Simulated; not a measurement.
# BePd (Pm-3m): reference runs

Reference runs on BePd: the cell as given and a disturbed copy.

Program: an electronic-structure code. These are calculated values, not measurements. Logs are shortened: lines on timing, memory, paths and dates and some standing lists are left out, and cuts for length are marked.

## Step 1: The structure

Symmetry: Pm-3m, No. 221, cubic system. The conventional cell has a = 2.813 Å, b = 2.813 Å, c = 2.813 Å, α = 90.00°, β = 90.00°, γ = 90.00°. Around Pd (site symmetry m-3m) lie 8 Be at 2.44 Å. Be (site symmetry m-3m) is surrounded by 8 Pd at 2.44 Å.

## Step 2: Single point, PBEsol

The input, input.yaml:

```yaml
crystal:
  lattice:
    - [2.813, 0.0, 0.0]
    - [0.0, 2.813, 0.0]
    - [0.0, 0.0, 2.813]
  atoms:
    - { symbol: Pd, position: [0.5, 0.5, 0.5] }
    - { symbol: Be, position: [0.0, 0.0, 0.0] }
hamiltonian:
  xc: pbesol
  pseudopotentials: { kind: paw }
kpoints:
  mp_grid: { grid: [9, 9, 9] }
scf:
  occupations: { method: fermi_dirac, width: 0.05 }
output:
  forces: true
  stress: true
  eigenvalues: true
```

Potentials or basis: built-in PAW.

On the command line:

```sh
$ dft run input.yaml --threads 2 --pin off --max-ram 5632MiB --backend cpu --events-out ev --progress --plain --runs-dir out
```

Standard output:

```text
Warning: RAYON_NUM_THREADS=2 ignored (pool sized by the plan → 2); use --threads N
Engine: dft, aarch64-unknown-linux-gnu
Pseudopotentials: kind: paw
Pseudopotential: Pd, paw, valence charge 18, recommended cutoff 420 eV (normal), Pd.paw
Pseudopotential: Be, paw, valence charge 2, recommended cutoff 420 eV (normal), Be.paw
Functional definition: PBEsol
  exchange = pbesol_x
  correlation = pbesol_c
Crystal: 2 atoms, lattice volume = 22.259 Å³
Basis set: ecut = 420 eV, 461 PW (Γ), exchange–correlation on 40×40×40 points (8 copies of the dense FFT grid, shifted against one another)
Bands: 14, of which v1, the nominal top of the filled ones, is band 10 counted from 1 (9 counted from 0)
Symmetry: 48 space group operations
Space group: Pm-3m (ITA 221), of the structure as read, at distance tolerance 2.8e-5 Å
k-points: 35 of 729
Non-local potential: Pd, projectors of the file, l = 0: 2, l = 1: 2, l = 2: 2, l = 3: 1
Non-local potential: Be, projectors of the file, l = 0: 2, l = 1: 2, l = 2: 1
PAW form: soft (Blöchl's): semilocal exchange-correlation on the pseudo side does not see the compensation charge
PAW frozen core: Pd, regenerated for the run's functional, and the local potential with it (the file was generated under x = pbe(κ = 0.804, μ = 0.2195149727645171), c = pbe(β = 0.06672455060314922))
PAW frozen core: Be, regenerated for the run's functional, and the local potential with it (the file was generated under x = pbe(κ = 0.804, μ = 0.2195149727645171), c = pbe(β = 0.06672455060314922))
PAW one-centre angular grid: Pd, 590 points (default); XC on 64 Gauss nodes
PAW one-centre angular grid: Be, 110 points (default); XC on 64 Gauss nodes
Initial density: superposition of atomic densities (neutral atoms: chi_scale 0, normalization atom), corrected by the library's trained network
Initial wavefunctions: pseudopotential atomic-orbital guess
Functional: x = pbesol(κ = 0.804, μ = 0.12345679012345678), c = pbesol(β = 0.046)
SCF iter   1: F=—  HF=-6998.246869 eV  |F-HF|=—  |Δ(HF+E_count)|=         —  Δρ=8.92e-3  dr2=1.82e-2  ethr=1.77e-3  ⟨swp⟩=5.5  Hψ=2761  notcnv=0
preconditioner: auto → none  [insulator: Δε(μ)=0.211 eV  Ē_g=10.751 eV  σ=0.050 eV  W_gap=0.63  n_scr=6 (ndim 8)  ℏωp=27.3 eV  f_vac=0.000  D(μ)=0.88/eV (n_scr^D=6)  ε∞_Penn≈7.4]
SCF iter   2: F=—  HF=-6998.242514 eV  |F-HF|=—  |Δ(HF+E_count)|=   4.35e-3  Δρ=1.69e-3  dr2=3.81e-4  ethr=9.12e-5  ⟨swp⟩=2.7  Hψ=987  notcnv=0  defer=2
SCF iter   3: F=—  HF=-6998.242436 eV  |F-HF|=—  |Δ(HF+E_count)|=   7.86e-5  Δρ=5.85e-4  dr2=2.73e-5  ethr=1.91e-6  ⟨swp⟩=1.1  Hψ=504  notcnv=0  defer=2
SCF iter   4: F=—  HF=-6998.242413 eV  |F-HF|=—  |Δ(HF+E_count)|=   2.28e-5  Δρ=2.40e-5  dr2=2.74e-8  ethr=1.36e-7  ⟨swp⟩=1.3  Hψ=558  notcnv=0  defer=2
iter 5 did not close the SCF: its close was put off for the readings that it lacked (scf_convergence_deferred on its scf_iter line)
SCF iter   5: F=-6998.242413 eV  HF=-6998.242413 eV  |F-HF|=4.23e-10  |Δ(HF+E_count)|=   4.81e-8  Δρ=3.39e-6  dr2=6.67e-10  ethr=1.37e-10  ⟨swp⟩=2.1  Hψ=842  notcnv=0  defer=2
SCF iter   6: F=-6998.242413 eV  HF=-6998.242413 eV  |F-HF|=1.64e-11  |Δ(HF+E_count)|=  6.96e-10  Δρ=4.41e-7  dr2=1.72e-11  ethr=3.33e-12  ⟨swp⟩=1.3  Hψ=1361  notcnv=0
SCF 1 converged in 6 iterations: F = -6998.242413 eV  dr2 = 1.72e-11
SCF converged after 6 iterations
Free energy (F): -6998.242413 eV
Harris-Foulkes:  -6998.242413 eV  (|F-HF|=1.64e-11)
Internal energy: -6998.235214 eV  (E = F + TS)
E sigma→0 (E₀):  -6998.238813 eV
Entropy (-TS):   -0.007199 eV (-3.600 meV/atom)
Fermi energy:    16.894374 eV
--- Per-component energies (eV) ---
  E_band       = -191.949905
  E_kinetic    = 533.893413
  E_local      = -2205.704229  (includes V_loc(G=0)·N_el)
  E_nonlocal   = 221.981529
  E_hartree    = 910.738727
  E_xc         = -188.227914
  E_vxc        = -233.260927  (∫ρ·V_xc dr)
  E_paw        = -3741.506265  (= ΣΔE_a)
  E_vpaw       = -330.337573  (= ΣTr[D̂ρ^β])
  E_aug_tail   = 0.000233  (compensation charges beyond the density's cutoff)
  E_ewald      = -2529.722764
  E_core_change = 0.312055  (= ΣΔE_core)
  E_smearing   = -0.007199  (= −TS)
  E_closure    = 0.000000  (closes the sum)
  Σ components = -6998.242413   (vs F -6998.242413, Δ=0.00e0)
--- Forces (eV/Å), atoms counted from 1 ---
  atom   1  Pd     0.00000000    -0.00000000    -0.00000000
  atom   2  Be    -0.00000000     0.00000000     0.00000000
  max |Σ_I F_I| component: 3.54e-29 eV/Å
--- Stress (GPa, compression-positive) ---
       -3.061962      -0.000000       0.000000
       -0.000000      -3.061962       0.000000
        0.000000       0.000000      -3.061962
  P = ⅓ Tr σ = -3.0620 GPa (-30.620 kbar)
--- Band table (eV; the first three rows and the last of 35) ---
  k-point 0: bands = ["-68.5442", "-34.2028", "-34.2028", "-34.2028", "7.1116", "11.1970", "11.1970", "14.4761", "14.4761", "14.4761", "22.1764", "22.1764", "22.1764", "31.0562"]
  k-point 1: bands = ["-68.5425", "-34.2241", "-34.2010", "-34.2010", "7.3478", "11.2503", "11.3187", "14.2484", "14.2484", "14.4925", "21.3158", "22.6214", "22.6214", "30.6617"]
  k-point 2: bands = ["-68.5384", "-34.2777", "-34.1964", "-34.1964", "8.0003", "11.3892", "11.6324", "13.7411", "13.7411", "14.5342", "19.5715", "23.7784", "23.7784", "29.7412"]
  k-point 34: bands = ["-68.5040", "-34.3405", "-34.3401", "-34.3401", "10.4278", "10.5193", "10.5193", "15.3563", "15.3563", "20.3221", "21.7475", "21.9545", "21.9545", "24.3802"]
```

It took 0.45 s on 2 threads of Arm Neoverse V2, shared host; peak memory 0.26 GiB.

What came out:

```yaml
Free_energy: -6998.2424 eV
Pressure: -3.1 GPa
Band_gap_on_the_k_mesh: none (metal or under the smearing width)
```

Levels at points of the mesh, in eV from the Fermi level:
```
           k point  band 7  band 8  band 9  band 10  band 11  band 12  band 13  band 14
(0.00, 0.00, 0.00)   -5.70   -2.42   -2.42    -2.42     5.28     5.28     5.28    14.16
```

Caveat: the PAW data sets come from PBE, with cores solved anew for the run's functional, which leaves a small shift of forces and pressure.

## Step 3: Single point, PBEsol (atoms moved at random, drawn with an rms of 0.05 Å)

input.yaml, as its differences from that of step 2:

```diff
@@ -6,4 +6,4 @@
   atoms:
-    - { symbol: Pd, position: [0.5, 0.5, 0.5] }
-    - { symbol: Be, position: [0.0, 0.0, 0.0] }
+    - { symbol: Pd, position: [0.500009, 0.503746, 0.510827] }
+    - { symbol: Be, position: [0.019632, 0.010328, 0.001557] }
 hamiltonian:
```

Potentials or basis: built-in PAW.

On the command line:

```sh
$ dft run input.yaml --threads 2 --pin off --max-ram 5632MiB --backend cpu --events-out ev --progress --plain --runs-dir out
```

Wall time 3.5 s (2 threads of Arm Neoverse V2, shared host); peak memory 0.4 GiB.

Results (log left out):

* Free energy: -6998.2338 eV
* Pressure: -2.8 GPa
* Largest force: 0.270 eV/Å
* Band gap on the k mesh: none (metal or under the smearing width)

Forces on the atoms (eV/Å):
```
Pd   0.233  0.079 -0.111
Be  -0.233 -0.079  0.111
```

Stress tensor (GPa, compression positive):
```
-2.98  0.11 -0.16
 0.11 -2.75 -0.05
-0.16 -0.05 -2.78
```

Levels at points of the mesh, in eV from the Fermi level:
| k point | band 6 | band 7 | band 8 | band 9 | band 10 | band 11 | band 12 | band 13 | band 14 |
| --- | --- | --- | --- | --- | --- | --- | --- | --- | --- |
| (0.00, 0.00, 0.00) | -5.70 | -5.70 | -2.43 | -2.42 | -2.42 | 5.29 | 5.29 | 5.31 | 14.13 |

Caveat: the PAW data sets come from PBE, with cores solved anew for the run's functional, which leaves a small shift of forces and pressure.
